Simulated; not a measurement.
Level of theory: DFT, r²SCAN, scalar-relativistic, no spin polarisation; plane waves to 500 eV with PAW datasets, 8×8×8 k-mesh, Gaussian smearing of 0.05 eV. The datasets are the program's generated set soft_2.

The calculation on YbCu4X, where X is one element, gave:

```yaml
Space_group: F-43m (No. 216)
Conventional_cell: a = 7.045 Å, b = 7.045 Å, c = 7.045 Å, α = 90.00°, β = 90.00°, γ = 90.00°
Volume: 14.57 Å³/atom
Band_gap: zero (metallic)
Density_of_states_at_the_Fermi_level: 0.83 states/(eV·atom)
Bader_charges: X -0.79; Cu -0.16; Yb 1.43 e
f_electrons_orthogonalised_atomic_orbitals: Yb 13.69
Formation_energy_from_the_elements_0_K_uncorrected: -0.29 eV/atom
Bulk_modulus_Birch–Murnaghan: 121 GPa
Pressure_derivative_B0′: 5.5
```

Sites: X on 4d, Cu on 16e, Yb on 4a.

Task: Which element is X?
A. Au
B. Hg
C. Tl
D. Ir

Result: A. X is Au, so the compound is YbCu4Au.

The chain of runs began from a structure of the Materials Project database, expanded in volume; all values here are this work's own. Such entries can be computed or ordered models and not known phases.

Without a U the 4f levels of Yb lie too near the Fermi level, so their share of the states there, and what hangs on it, is overstated. For elements this heavy, spin–orbit coupling would shift levels and gaps; it isn't included here. Spin polarisation wasn't allowed in this run, so with an open shell this may not be the ground state.

Wall-clock times with 6 atoms in the input, where recorded: r2SCAN relaxation (5 runs), 10 to 14 s each; r2SCAN single point, 28 s. They ran on 4 threads of AMD EPYC 9R45 (Zen 5). Launch command: `dft run input.yaml --threads 4 --pin off --max-ram 7168MiB --backend cpu --events-out ev --progress --plain --runs-dir out`. The times give a sense of scale, and aren't a controlled comparison. The hosts were shared with other jobs. The program was a development build.
